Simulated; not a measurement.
Cell and atoms are relaxed with the symmetry kept. Start:

```cif
data_structure
_symmetry_space_group_name_H-M 'P-3m1'
_symmetry_Int_Tables_number 164
_cell_length_a 3.1574
_cell_length_b 3.1574
_cell_length_c 4.8567
_cell_angle_alpha 90.000
_cell_angle_beta 90.000
_cell_angle_gamma 120.000
_cell_volume 41.93
loop_
_atom_site_label
_atom_site_type_symbol
_atom_site_symmetry_multiplicity
_atom_site_Wyckoff_symbol
_atom_site_fract_x
_atom_site_fract_y
_atom_site_fract_z
_atom_site_occupancy
Nb1 Nb 2 d 0.66667 0.33333 0.25242 1
N1 N 1 b 0.00000 0.00000 0.50000 1
```

These are results of DFT PBE, scalar-relativistic, plane waves, PAW, not measurements.

Cutoff 420 eV; k points 18×18×10 on the computed 3-atom cell (Γ-centred); Gaussian smearing, width 0.10 eV; no spin polarisation.

Problem. What does it relax to?

Solution. The volume drops by 0.17 Å³/atom to 13.81 Å³/atom, and the energy falls by 2.3 meV/atom. Final structure:
```
Nb N
1.0
     3.14171    0.00000    0.00000
    -1.57085    2.72080    0.00000
     0.00000    0.00000    4.84528
Nb N
2 1
Direct
  0.66667 0.33333 0.25352
  0.33333 0.66667 0.74648
  0.00000 0.00000 0.50000
```

Spin polarisation was left out, and a magnetic state may lie lower.

Run time: a run of the PBE cell relaxation behind this (3 atoms in its input) took 52 s of wall time on 2 threads of Arm Neoverse N1. Launch command: `dft run input.yaml --threads 2 --pin off --max-ram 5120MiB --backend cpu --events-out ev --progress --plain --runs-dir out`. The host was shared, and the program was a development build.
